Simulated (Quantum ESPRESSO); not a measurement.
# ZrC (Fm-3m) in Quantum ESPRESSO: a series of runs, part 2 of 3

Quantum ESPRESSO 7.5. The steps go on from the part before.

**3. Phonons, PBE**

File pw.in:

```
&CONTROL
  calculation = 'scf'
  prefix = 'pwscf'
  outdir = './tmp'
  pseudo_dir = './pseudo'
  tprnfor = .true.
  tstress = .true.
  disk_io = 'low'
/
&SYSTEM
  ibrav = 0
  nat = 2
  ntyp = 2
  ecutwfc = 45
  ecutrho = 360
  nbnd = 14
  occupations = 'smearing'
  smearing = 'mv'
  degauss = 0.01469973
/
&ELECTRONS
  conv_thr = 4d-10
  electron_maxstep = 120
  mixing_beta = 0.5
/
ATOMIC_SPECIES
Zr    91.2240 zr_pbe_v1.uspp.F.UPF
C     12.0110 c_pbe_v1.2.uspp.F.UPF
CELL_PARAMETERS bohr
   0.0000000000    4.4692022847    4.4692022847
   4.4692022847    0.0000000000    4.4692022847
   4.4692022847    4.4692022847    0.0000000000
ATOMIC_POSITIONS bohr
Zr     4.4692022847    4.4692022847    4.4692022847
C      0.0000000000    0.0000000000    0.0000000000
K_POINTS automatic
7 7 7 0 0 0
```

File relax.in:

```
&CONTROL
  calculation = 'vc-relax'
  prefix = 'pwscf'
  outdir = './tmp'
  pseudo_dir = './pseudo'
  tprnfor = .true.
  tstress = .true.
  disk_io = 'low'
  nstep = 40
  forc_conv_thr = 0.0001
  etot_conv_thr = 1d-06
/
&SYSTEM
  ibrav = 0
  nat = 2
  ntyp = 2
  ecutwfc = 45
  ecutrho = 360
  nbnd = 14
  occupations = 'smearing'
  smearing = 'mv'
  degauss = 0.01469973
/
&ELECTRONS
  conv_thr = 4d-10
  electron_maxstep = 120
  mixing_beta = 0.5
/
&IONS
  ion_dynamics = 'bfgs'
/
&CELL
  cell_dynamics = 'bfgs'
  press = 0
  press_conv_thr = 0.2
/
ATOMIC_SPECIES
Zr    91.2240 zr_pbe_v1.uspp.F.UPF
C     12.0110 c_pbe_v1.2.uspp.F.UPF
CELL_PARAMETERS bohr
   0.0000000000    4.4692022847    4.4692022847
   4.4692022847    0.0000000000    4.4692022847
   4.4692022847    4.4692022847    0.0000000000
ATOMIC_POSITIONS bohr
Zr     4.4692022847    4.4692022847    4.4692022847
C      0.0000000000    0.0000000000    0.0000000000
K_POINTS automatic
7 7 7 0 0 0
```

File scf2.in:

```
&CONTROL
  calculation = 'scf'
  prefix = 'pwscf'
  outdir = './tmp'
  pseudo_dir = './pseudo'
  tprnfor = .true.
  tstress = .true.
  disk_io = 'low'
/
&SYSTEM
  ibrav = 0
  nat = 2
  ntyp = 2
  ecutwfc = 45
  ecutrho = 360
  nbnd = 14
  occupations = 'smearing'
  smearing = 'mv'
  degauss = 0.01469973
/
&ELECTRONS
  conv_thr = 1d-13
  electron_maxstep = 120
  mixing_beta = 0.5
  startingpot = 'file'
  startingwfc = 'file'
/
ATOMIC_SPECIES
Zr    91.2240 zr_pbe_v1.uspp.F.UPF
C     12.0110 c_pbe_v1.2.uspp.F.UPF
CELL_PARAMETERS bohr
   0.0000000000    4.4481355922    4.4481355922
   4.4481355922    0.0000000000    4.4481355922
   4.4481355922    4.4481355922    0.0000000000
ATOMIC_POSITIONS bohr
Zr     4.4481355922    4.4481355922    4.4481355922
C      0.0000000000    0.0000000000    0.0000000000
K_POINTS automatic
7 7 7 0 0 0
```

File ph.in:

```
phonons of ZrC
&INPUTPH
  prefix = 'pwscf'
  outdir = './tmp'
  tr2_ph = 1d-18
  fildyn = 'dyn'
  niter_ph = 90
  alpha_mix(1) = 0.4
/
0.0000000000 0.0000000000 0.0000000000
```

File dynmat.in:

```
&INPUT
  fildyn = 'dyn'
  asr = 'crystal'
  filout = 'dynmat.disp'
  fileig = 'dynmat.eig'
/
```

Potentials or basis: GBRV 1.5 PBE.

On the command line:

```bash
$ OMP_NUM_THREADS=1 pw.x -in pw.in > pw.out
$ OMP_NUM_THREADS=1 pw.x -in relax.in > relax.out
$ OMP_NUM_THREADS=1 pw.x -in scf2.in > scf2.out
$ OMP_NUM_THREADS=1 ph.x -in ph.in > ph.out
$ OMP_NUM_THREADS=1 dynmat.x -in dynmat.in > dynmat.out
```

pw.out:

```text
This program is part of the open-source Quantum ESPRESSO suite
     for quantum simulation of materials; please cite
[... 9 lines left out ...]
     --------------------
     sticks:   dense  smooth     PW     G-vecs:    dense   smooth      PW
     Sum        1003     499    163                20539     7391    1363

     Using Slab Decomposition

     bravais-lattice index     =            0
     lattice parameter (alat)  =       6.3204  a.u.
     unit-cell volume          =     178.5336 (a.u.)^3
     number of atoms/cell      =            2
     number of atomic types    =            2
     number of electrons       =        16.00
     number of Kohn-Sham states=           14
     kinetic-energy cutoff     =      45.0000  Ry
     charge density cutoff     =     360.0000  Ry
     scf convergence threshold =      4.0E-10
     mixing beta               =       0.5000
     number of iterations used =            8  plain     mixing
     Exchange-correlation= SLA  PW   PBE  PBE
                           (   1   4   3   4   0   0   0)

     celldm(1)=   6.320406  celldm(2)=   0.000000  celldm(3)=   0.000000
     celldm(4)=   0.000000  celldm(5)=   0.000000  celldm(6)=   0.000000

     crystal axes: (cart. coord. in units of alat)
               a(1) = (   0.000000   0.707107   0.707107 )
               a(2) = (   0.707107   0.000000   0.707107 )
               a(3) = (   0.707107   0.707107   0.000000 )

     reciprocal axes: (cart. coord. in units 2 pi/alat)
               b(1) = ( -0.707107  0.707107  0.707107 )
               b(2) = (  0.707107 -0.707107  0.707107 )
               b(3) = (  0.707107  0.707107 -0.707107 )

     PseudoPot. # 1 for Zr read from file:
     zr_pbe_v1.uspp.F.UPF
     Pseudo is Ultrasoft + core correction, Zval = 12.0
     Generated by new atomic code, or converted to UPF format
     Using radial grid of  887 points,  6 beta functions with:
                l(1) =   0
                l(2) =   0
                l(3) =   1
                l(4) =   1
                l(5) =   2
                l(6) =   2
     Q(r) pseudized with  6 coefficients,  rinner =    1.200   1.200   1.200
                                                       1.200   1.200

     PseudoPot. # 2 for C  read from file:
     c_pbe_v1.2.uspp.F.UPF
     Pseudo is Ultrasoft + core correction, Zval =  4.0
     Generated by new atomic code, or converted to UPF format
     Using radial grid of  721 points,  4 beta functions with:
                l(1) =   0
                l(2) =   0
                l(3) =   1
                l(4) =   1
     Q(r) pseudized with  8 coefficients,  rinner =    1.100   1.100   1.100

     atomic species   valence    mass     pseudopotential
     Zr               12.00    91.22400     Zr( 1.00)
     C                 4.00    12.01100     C ( 1.00)

     48 Sym. Ops., with inversion, found

   Cartesian axes

     site n.     atom                  positions (alat units)
         1        Zr     tau(   1) = (   0.7071068   0.7071068   0.7071068  )
         2        C      tau(   2) = (   0.0000000   0.0000000   0.0000000  )

     number of k points=    20  Marzari-Vanderbilt smearing, width (Ry)=  0.0147
                       cart. coord. in units 2pi/alat
        k(    1) = (   0.0000000   0.0000000   0.0000000), wk =   0.0058309
        k(    2) = (   0.1010153   0.1010153  -0.1010153), wk =   0.0466472
        k(    3) = (   0.2020305   0.2020305  -0.2020305), wk =   0.0466472
        k(    4) = (   0.3030458   0.3030458  -0.3030458), wk =   0.0466472
        k(    5) = (   0.2020305  -0.0000000   0.0000000), wk =   0.0349854
        k(    6) = (   0.3030458   0.1010153  -0.1010153), wk =   0.1399417
[... 12 lines left out ...]
        k(   19) = (  -0.1010153  -0.5050763   0.7071068), wk =   0.1399417
        k(   20) = (   0.0000000  -0.4040610   0.6060915), wk =   0.1399417

     Dense  grid:    20539 G-vectors     FFT dimensions: (  40,  40,  40)

     Smooth grid:     7391 G-vectors     FFT dimensions: (  27,  27,  27)

     Initial potential from superposition of free atoms

     starting charge      15.9978, renormalised to      16.0000

     negative rho (up, down):  5.989E-02 0.000E+00
     Starting wfcs are   17 randomized atomic wfcs

     Self-consistent Calculation

     iteration #  1     ecut=    45.00 Ry     beta= 0.50
     Davidson diagonalization with overlap
     ethr =  1.00E-02,  avg # of iterations =  2.4

     negative rho (up, down):  6.128E-02 0.000E+00

     total energy              =    -110.52187519 Ry
     estimated scf accuracy    <       0.62244260 Ry

     iteration #  2     ecut=    45.00 Ry     beta= 0.50
     Davidson diagonalization with overlap
     ethr =  3.89E-03,  avg # of iterations =  1.9

     negative rho (up, down):  6.151E-02 0.000E+00

     total energy              =    -110.70172324 Ry
     estimated scf accuracy    <       0.41391765 Ry
[... 64 lines left out ...]
     iteration # 10     ecut=    45.00 Ry     beta= 0.50
     Davidson diagonalization with overlap
     ethr =  2.24E-11,  avg # of iterations =  1.6

     negative rho (up, down):  6.256E-02 0.000E+00

     total energy              =    -110.76925663 Ry
     estimated scf accuracy    <          1.4E-09 Ry

     iteration # 11     ecut=    45.00 Ry     beta= 0.50
     Davidson diagonalization with overlap
     ethr =  8.76E-12,  avg # of iterations =  2.0

     negative rho (up, down):  6.256E-02 0.000E+00

     End of self-consistent calculation

          k = 0.0000 0.0000 0.0000 (   941 PWs)   bands (ev):

   -33.4984 -11.2221 -11.2221 -11.2221   3.4632  15.6246  15.6246  15.6246
    15.7802  15.7802  15.7802  17.4501  17.4501  21.8008

          k = 0.1010 0.1010-0.1010 (   914 PWs)   bands (ev):

   -33.4811 -11.3809 -11.2363 -11.2363   3.8992  13.6708  14.1080  14.1080
    16.3744  16.3744  16.8235  19.2943  19.2943  22.6784

          k = 0.2020 0.2020-0.2020 (   911 PWs)   bands (ev):

   -33.4419 -11.7211 -11.2679 -11.2679   5.0006  11.4635  12.6750  12.6750
    17.5571  17.5571  17.6999  22.0071  22.0071  23.6026

          k = 0.3030 0.3030-0.3030 (   905 PWs)   bands (ev):

   -33.4101 -11.9794 -11.2930 -11.2930   6.2034   9.7753  11.9211  11.9211
    18.8525  18.8525  19.2328  21.9377  24.2044  24.2044

          k = 0.2020-0.0000 0.0000 (   909 PWs)   bands (ev):

   -33.4753 -11.3691 -11.2724 -11.2724   4.0015  12.8790  14.5559  14.5559
    15.0546  17.6805  17.6805  17.7071  19.8830  23.3475

          k = 0.3030 0.1010-0.1010 (   910 PWs)   bands (ev):

   -33.4434 -11.6187 -11.3177 -11.3045   4.7402  11.5799  13.1388  13.6220
    15.6654  18.1306  18.5978  19.9079  21.5812  24.7524

          k = 0.4041 0.2020-0.2020 (   907 PWs)   bands (ev):

   -33.4091 -11.8804 -11.3589 -11.3381   5.6875  10.4688  12.1523  12.5579
    16.9040  19.1748  19.6254  22.2599  22.6144  24.7754

          k =-0.2020-0.4041 0.4041 (   909 PWs)   bands (ev):

   -33.3985 -11.9560 -11.4054 -11.3186   6.1257   9.9495  12.0396  12.0741
    18.4345  18.8974  19.5076  22.4298  23.8688  24.2743

          k =-0.1010-0.3030 0.3030 (   907 PWs)   bands (ev):

   -33.4197 -11.8024 -11.4014 -11.2737   5.5044  10.7287  12.1929  12.5902
    17.5627  18.0838  19.3326  21.1013  23.7095  24.0833

          k =-0.0000-0.2020 0.2020 (   915 PWs)   bands (ev):

   -33.4565 -11.5449 -11.3287 -11.2369   4.5134  12.2884  12.9829  13.4438
    16.4912  17.6204  17.8990  19.2097  21.8259  23.7256

          k = 0.4041-0.0000 0.0000 (   894 PWs)   bands (ev):

   -33.4232 -11.6659 -11.3847 -11.3847   4.7880  11.3669  13.8423  14.3469
    14.3469  18.3480  19.6441  19.6441  21.4791  26.1301

          k = 0.5051 0.1010-0.1010 (   906 PWs)   bands (ev):

   -33.3963 -11.8080 -11.4663 -11.4186   5.0554  11.4812  12.7655  13.7599
    15.2172  19.4695  20.0745  20.3962  22.4718  25.9943

          k =-0.1010-0.5051 0.5051 (   908 PWs)   bands (ev):

   -33.3830 -11.8318 -11.5997 -11.3948   5.4637  11.1766  12.3153  12.8320
    16.6432  19.3505  19.8157  22.3214  22.4150  25.7182

          k = 0.0000-0.4041 0.4041 (   905 PWs)   bands (ev):

   -33.3935 -11.7950 -11.6072 -11.3305   5.7493  10.5937  12.2590  12.3686
    18.2917  18.5768  19.2830  21.0080  24.3496  25.0968

          k = 0.6061-0.0000 0.0000 (   914 PWs)   bands (ev):

   -33.3812 -11.8754 -11.4738 -11.4738   4.7059  12.2867  13.0928  14.6563
    14.6563  18.9468  20.2331  20.2331  22.4755  25.1657

          k =-0.0000-0.6061 0.6061 (   914 PWs)   bands (ev):

   -33.3752 -11.8644 -11.5567 -11.4633   4.8621  12.5088  12.5198  13.9940
    15.1866  19.9617  20.1536  20.2102  22.3513  25.5220

          k = 0.4041 0.2020 0.0000 (   911 PWs)   bands (ev):

   -33.4140 -11.7476 -11.4539 -11.3294   5.2467  11.0476  12.8072  12.8135
    16.2265  19.2374  19.3970  20.2305  22.7955  25.4662

          k =-0.2020-0.4041 0.6061 (   917 PWs)   bands (ev):

   -33.3902 -11.8466 -11.5371 -11.3769   5.6458  10.7937  12.2690  12.5095
    17.3594  18.8648  19.8326  21.6674  23.3089  25.3640

          k =-0.1010-0.5051 0.7071 (   912 PWs)   bands (ev):

   -33.3799 -11.8241 -11.5531 -11.4721   5.0948  12.0226  12.5585  13.0523
    16.1135  19.5023  20.2072  20.4771  22.5904  26.0479

          k = 0.0000-0.4041 0.6061 (   914 PWs)   bands (ev):

   -33.3772 -11.7277 -11.6992 -11.4558   5.3645  11.6404  12.3604  12.6423
    17.2998  18.5018  20.1474  21.7062  21.9778  27.6036

     the Fermi energy is    14.6555 ev

!    total energy              =    -110.76925663 Ry
     estimated scf accuracy    <          3.9E-10 Ry
     smearing contrib. (-TS)   =      -0.00006865 Ry
     internal energy E=F+TS    =    -110.76918798 Ry

     The total energy is F=E-TS. E is the sum of the following terms:
     one-electron contribution =      -8.24943113 Ry
     hartree contribution      =      12.66388418 Ry
     xc contribution           =     -21.40937938 Ry
     ewald contribution        =     -93.77426165 Ry

     convergence has been achieved in  11 iterations

     negative rho (up, down):  6.256E-02 0.000E+00

     Forces acting on atoms (cartesian axes, Ry/au):

     atom    1 type  1   force =    -0.00000000   -0.00000000    0.00000000
     atom    2 type  2   force =    -0.00000000    0.00000000   -0.00000000

     Total force =     0.000000     Total SCF correction =     0.000000

     Computing stress (Cartesian axis) and pressure

     negative rho (up, down):  6.256E-02 0.000E+00
          total   stress  (Ry/bohr**3)                   (kbar)     P=      -30.58
  -0.00020787   0.00000000   0.00000000          -30.58        0.00        0.00
   0.00000000  -0.00020787   0.00000000            0.00      -30.58        0.00
   0.00000000   0.00000000  -0.00020787            0.00        0.00      -30.58

=------------------------------------------------------------------------------=
   JOB DONE.
=------------------------------------------------------------------------------=
```

Wall time 100 s (1 thread of Arm Neoverse V1, shared host); peak memory 0.11 GiB.

What came out:

```
Free energy                            : -1507.0960 eV
Relaxed volume                         : 13.04 Å³/atom
Relaxed cell                           : a = 3.329 Å, b = 3.329 Å, c = 3.329 Å, α = 60.00°, β = 60.00°, γ = 60.00°
Space group after relaxing (to 0.05 Å) : Fm-3m (No. 225)
Pressure after relaxing                : 0.0 GPa
Band gap on the k mesh                 : none (metal or under the smearing width)
Highest phonon frequency at Γ          : 417 cm⁻¹
```

Step by step:
```csv
step,energy change (eV),largest force (eV/Å),pressure (GPa),volume (Å³)
1,0.0000,0.0000,-3.06,26.46
2,-0.0036,0.0000,0.33,26.05
3,-0.0036,0.0000,-0.01,26.08
4,-0.0036,0.0000,0.00,26.08
```

Final structure:
```cif
data_structure
_symmetry_space_group_name_H-M 'P 1'
_symmetry_Int_Tables_number 1
_cell_length_a 3.3288
_cell_length_b 3.3288
_cell_length_c 3.3288
_cell_angle_alpha 60.000
_cell_angle_beta 60.000
_cell_angle_gamma 60.000
_cell_volume 26.08
loop_
_atom_site_label
_atom_site_type_symbol
_atom_site_fract_x
_atom_site_fract_y
_atom_site_fract_z
_atom_site_occupancy
Zr1 Zr 0.50000 0.50000 0.50000 1
C1 C 0.00000 0.00000 0.00000 1
```

Phonon frequencies in cm⁻¹ (negative: imaginary):
```
              q point        frequencies
(0.000, 0.000, 0.000)  2 2 2 417 417 417
```

Optical modes at Γ, degenerate ones joined:
```
cm⁻¹  components  symmetry  active in
 417           3       T1u         IR
```

Caveat: the k mesh is coarse; the mesh is thin for the phonons of a metal.

(Continued in part 3 of 3.)
